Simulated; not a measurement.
**CaMn₂As₂**

Method: PBE with spin–orbit coupling; two-component spinors; PAW, 420 eV, Γ-centred 8×8×4 mesh, 0.05 eV Gaussian smearing. The datasets are the program's generated set soft_2.

```
As Ca Mn
1.0
     3.98268    0.00000    0.00000
    -1.99134    3.44910    0.00000
     0.00000    0.00000    6.99630
As Ca Mn
2 1 2
Direct
  0.66667 0.33333 0.72869
  0.33333 0.66667 0.27131
  0.00000 0.00000 0.00000
  0.33333 0.66667 0.61509
  0.66667 0.33333 0.38491
```

The chain of runs began from a structure of the Materials Project database, expanded in volume; all values here are this work's own. Such entries can be computed or ordered models and not known phases.

Magnetic state: ferromagnetic, site spin moments Mn 2.40 μB, along [001] (Cartesian), which lowers the symmetry.

Cell and atoms are those of this level's equilibrium.

The cell has space group P-3m1 (read at 0.01 Å). In it the stress is -0.01, -0.01, 0.01, 0.00, 0.00, 0.00 GPa and the largest force component 0.003 eV/Å. Each change below starts from this cell, without further relaxation. Stress is in GPa, positive in compression, in the order xx, yy, zz, yz, xz, xy; energies are counted from the cell above and are free energies with the smearing's entropy, which match forces and stress in a metal.

Question: What happens when atom 5 (Mn) is moved by 0.05 Å along x?

Answer: The energy changes by 9.9 meV per cell, and the force on it along the shift is -0.399 eV/Å (−F/u = 7.98 eV/Å²). Stress: 0.08, 0.02, 0.03, -0.02, -0.35, 0.52.
| atom | Fx (eV/Å) | Fy | Fz |
| --- | --- | --- | --- |
| As1 | 0.014 | 0.000 | 0.001 |
| As2 | 0.343 | 0.022 | -0.015 |
| Ca3 | 0.009 | 0.000 | -0.002 |
| Mn4 | 0.033 | 0.004 | 0.002 |
| Mn5 | -0.399 | -0.025 | 0.014 |
In a harmonic crystal the energy would rise by −½F·u = ½ × 7.98 × 0.05² eV = 10.0 meV, which matches.

Question: What stress follows from an engineering strain of 3 % in yy, atoms carried along?

Answer: -1.14, -3.75, -0.54, -0.65, 0.00, 0.00 GPa; the energy changes by 36.3 meV per cell. Spin moments: Mn 2.48 μB.
```tsv
atom	Fx (eV/Å)	Fy	Fz
As1	0.000	-0.111	-0.007
As2	0.000	0.111	0.007
Ca3	0.000	0.000	0.000
Mn4	0.000	0.130	0.136
Mn5	0.000	-0.130	-0.136
```
The change of the stress over the strain gives a clamped-atom stiffness of about 125 GPa for this component, a secant value that lies under the elastic constant in tension and over it in compression, by several per cent for each per cent of strain.
In a harmonic crystal the energy would rise by V(½Cε² − σ₀ε), with σ₀ the stress of the unstrained cell, = 33.8 meV, close to the run's value; the rest has the sign of the anharmonic part, which a secant stiffness overstates.

Site moments are of spin, integrated over Gaussian weights of 0.5 Å, which gives about a tenth less on f atoms than spheres do. No antiparallel order was tried.

Cost: 3 timed runs behind this (inputs of 5 atoms) needed 36 to 94 s of wall time each, on 4 threads of Intel Xeon 6975P-C (Granite Rapids). Launch command: `dft run input.yaml --threads 4 --pin off --max-ram 7168MiB --backend cpu --events-out ev --progress --plain --runs-dir out`. The hosts were shared, and the program was a development build.
